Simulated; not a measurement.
HfS: a fit and a missing row

HfS, P-6m2, a = 3.358 Å, c = 3.407 Å. The structure is a Materials Project entry; whether it is the stable form wasn't checked. The program: PBEsol, PAW, 420 eV, Γ-centred 12×12×12 mesh on 2 atoms, Gaussian smearing 0.10 eV; no spin polarisation. Shape and atoms are relaxed at each volume; pressure is positive in compression.

| V (Å³/atom) | P (GPa) |
| --- | --- |
| 15.644 | 11.48 |
| 16.143 | 5.29 |
| 16.642 | -0.01 |
| 17.141 | -4.54 |
| 17.641 | ? |

Problem. Take V0 = 16.642 Å³/atom, count pressures from its P0 = -0.01 GPa, fit the third-order Birch–Murnaghan form to the other rows, and predict the missing pressure.

Solution. With the Eulerian strain f = ½[(V0/V)^(2/3) − 1] and y = (P − P0)/[3f(1 + 2f)^(5/2)], the form is the line y = B0 + 1.5 B0 (B0′ − 4) f. Rows (f, y): 0.02104, 164.2; 0.01025, 163.8; -0.00975, 162.7. Means f = 0.007180, y = 163.57; Σ(Δf)² = 0.0004881, ΣΔfΔy = 0.02417; the slope is their ratio. y = 163.2 + 49.51 f GPa, so B0 = 163.2 GPa and B0′ = 4 + 2 × (49.51)/(3 × 163.2) = 4.20. At V = 17.641, f = -0.01906, y = 162.26 and P = -8.43 GPa. The run gave -8.42 GPa, so the fit is 0.01 GPa too low, a small miss on the scale of the series. The form still works here, 33 % of the fitted range beyond its end.

Spin–orbit coupling is left out, which can shift energies with elements as heavy as these.

Wall-clock times with 2 atoms in the input, where recorded: PBEsol fixed-volume relaxation (4 runs), 31 to 33 s each on one thread of Arm Neoverse V2; PBEsol cell relaxation, 46 s on one thread of Arm Neoverse V1. The times give a sense of scale, and aren't a controlled comparison. The hosts were shared with other jobs. The program was a development build.
